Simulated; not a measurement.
Runs of the program on TaCuN2. The structure is trigonal, space group R-3m (No. 166). The conventional cell has a = 3.136 Å, b = 3.136 Å, c = 17.438 Å, α = 90.00°, β = 90.00°, γ = 120.00°. Ta (site symmetry -3m) is surrounded by 6 N at 1.99 Å. Cu (site symmetry -3m) is surrounded by 2 N at 2.08 Å. Around N (site symmetry 3m) lie 3 Ta at 1.99 Å and 1 Cu at 2.08 Å.

```tsv
task	level	U	cell	cutoff (eV)	gap on the mesh (eV)	pressure (GPa)	largest force (eV/Å)
relaxation of cell and atoms	PBEsol	-	relaxed to 30 GPa	-	0.04	30.0	-
relaxation of cell and atoms	PBEsol	-	relaxed to 20 GPa	-	0.15	20.0	-
relaxation of cell and atoms	PBEsol	-	relaxed	-	0.37	0.0	-
relaxation of cell and atoms	PBEsol	-	relaxed to 10 GPa	-	0.26	10.0	-
density of states	PBEsol	-	as given	414	0.94	(d)	6.38
relaxation of cell and atoms	PBEsol	-	relaxed to 5 GPa	-	0.32	5.0	-
density of states	PBEsol+U	Cu d U = 6 eV, Ta d U = 6 eV	as given	414	1.32	23.6	6.15
density of states	PBEsol+U	Cu d U = 8 eV, Ta d U = 8 eV	as given	414	1.43	(a)	6.10
density of states	PBEsol+U	Cu d U = 2 eV, Ta d U = 2 eV	as given	414	1.08	(c)	6.30
density of states	PBEsol+U	Cu d U = 4 eV, Ta d U = 4 eV	as given	414	1.20	21.3	(b)
```

Alike in all rows: potentials or basis all-electron LAPW, scalar-relativistic; no spin polarisation; k mesh 10 × 10 × 10; smearing fermi-dirac 0.05 eV; basis error allowed 0.002 eV/atom.

Problem. Fill in the values left out.

Solution. (a) 26.2; (b) 6.22; (c) 19.2; (d) 17.3.

Caveats: spin-orbit coupling is left out, which moves the levels of the heavy elements; forces of over 1 eV/Å show positions far from the minimum, so gaps and moduli don't describe the material at rest (some runs); the density of states is complete only up to the lowest level of the last band computed (some runs); U is the effective U less J, on atomic orbitals that reach past the spheres (some runs).

A k mesh can miss the band edges, and the runs leave out spin-orbit coupling on Ta.

Timing: 10 timed runs behind this (inputs of 4 atoms) needed 78 s to 10 min of wall time each (median 4.1 min), on 2 threads of Arm Neoverse V1 or Intel Xeon Platinum 8259CL (Skylake/Cascade Lake). Launch command: `dft run input.yaml --threads 2 --pin off --max-ram 8192MiB --backend cpu --events-out ev --progress --plain --runs-dir out`. The hosts were shared with other jobs. The program was a development build.
